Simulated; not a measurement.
The elements of this relaxed crystal are hidden behind letters.

```
lattice vectors (Å)
   6.6765   -1.7020    0.0000
   6.6765    1.7020    0.0000
  -2.7023    0.0000    5.5642
fractional positions
X 0.0000 0.0000 0.0000
X 0.2553 0.2553 0.3237
X 0.7447 0.7447 0.6763
Z 0.6413 0.6413 0.9802
Z 0.3587 0.3587 0.0198
Z 0.1071 0.1071 0.4520
Z 0.8929 0.8929 0.5480
```

Method: DFT PBE, scalar-relativistic, plane waves, PAW. The final run on the 7-atom cell used 420 eV, a Γ-centred 12×12×8 mesh, 0.10 eV smearing and collinear spin.

| Property | Result |
| --- | --- |
| Space group | C2/m (No. 12) |
| Conventional cell | a = 13.353 Å, b = 3.404 Å, c = 6.186 Å, β = 115.9° |
| Volume per atom | 18.06 Å³ |
| Density | 6.15 g/cm³ |
| Energy over the elements | −0.73 eV/atom |
| Gap on the 12×12×8 mesh of the 7-atom cell | 0 eV (a metal) |
| Net moment per atom | 0.28 μB |

Energies are uncorrected and count from the elements' standard states at the same level.

**Question.** X is a d-block element of period 4 and Z is a p-block element of period 4. Which elements are they?

**Answer.** X = V, Z = Se, so the formula is V3Se4. Density times volume gives a mean mass of 6.15 × 18.06/1.6605 = 66.9 u per atom, and this set has 67.0 u. V on a site of symmetry 2/m is surrounded by 6 Se at 2.52–2.58 Å; around V on a site of symmetry m lie 3 Se at 2.43–2.44 Å, 2 Se at 2.63 Å, 1 Se at 2.78 Å and 2 V at 2.82 Å; around Se on its first site lie 5 V at 2.58–2.78 Å; 1 more site not described. Other sets within the hints have nearly the same mass, so mass alone doesn't settle it; this one was computed.

No Hubbard U is applied to the 3d shell of V. The magnetic state reached may not be the lowest. Symmetry constrained the relaxation, so the result can be a saddle point.

Wall time of the runs with 7 atoms in the input, where recorded: PBE single point, 91 s; PBE cell relaxation (2 runs), 6.1 to 24 min each. They ran on 4 threads of AMD EPYC (Zen 3). Launch command: `dft run input.yaml --threads 4 --pin off --max-ram 8192MiB --backend cpu --events-out ev --progress --plain --runs-dir out`. Each time covers all that its run computed. The hosts were shared, and the program was a development build.
